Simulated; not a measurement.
The system is HgF.

```
Hg F
1.0
    -1.83000    1.83000    5.45000
     1.83000   -1.83000    5.45000
     1.83000    1.83000   -5.45000
Hg F
2 2
Direct
  0.88900 0.88900 0.00000
  0.11100 0.11100 0.00000
  0.67700 0.67700 0.00000
  0.32300 0.32300 0.00000
```

| Quantity | Value |
| --- | --- |
| Program | unnamed code |
| Task | relaxation of cell and atoms |
| Functional | PBE |
| Dispersion | D4 |
| Potentials or basis | built-in PAW |
| Cutoff | 420 eV (not typed: the program's choice for these potentials) |
| k mesh | 10 × 10 × 10 |
| Occupations | fermi-dirac, width 0.05 eV |
| Spin | no spin polarisation |

At the start: volume 18.25 Å³/atom.

Q: How do energy, volume and symmetry change on relaxing?

A: It ends after 10 steps and the volume is 19.22 Å³/atom (+5.3 %); space group I4/mmm (No. 139, to 0.05 Å).

The path:
```
step  energy change (eV)  largest force (eV/Å)  volume (Å³)
   1              0.0000                2.5496        73.01
   2             -0.1643                0.8735        75.53
   3             -0.2127                0.1672        76.20
   4             -0.2232                0.1955        76.05
   5             -0.2239                0.0265        76.39
   6             -0.2244                0.0024        76.23
   7             -0.2343                0.0030        76.23
   8             -0.2336                0.0080        76.72
   9             -0.2333                0.0023        76.89
  10             -0.2350                0.0023        76.89
```

Final structure:
```cif
data_structure
_symmetry_space_group_name_H-M 'P 1'
_symmetry_Int_Tables_number 1
_cell_length_a 6.0823
_cell_length_b 6.0823
_cell_length_c 6.0823
_cell_angle_alpha 144.114
_cell_angle_beta 144.114
_cell_angle_gamma 51.656
_cell_volume 76.89
loop_
_atom_site_label
_atom_site_type_symbol
_atom_site_fract_x
_atom_site_fract_y
_atom_site_fract_z
_atom_site_occupancy
Hg1 Hg 0.88358 0.88358 0.00000 1
Hg2 Hg 0.11642 0.11642 0.00000 1
F1 F 0.68671 0.68671 0.00000 1
F2 F 0.31329 0.31329 0.00000 1
```

Caveat: the plane-wave basis is chosen anew once the cell has moved, so the energies of steps on either side of that aren't comparable; the pressure holds a Pulay correction of +0.4 GPa for the finite cutoff.

Cost: the PBE+D4 cell relaxation behind this (4 atoms in its input) needed 80 s of wall time on 2 threads of Arm Neoverse V1, with a peak memory of 0.54 GiB. Launch command: `dft run input.yaml --threads 2 --pin off --max-ram 5632MiB --backend cpu --events-out ev --progress --plain --runs-dir out`. The host was shared with other jobs. The program was a development build.
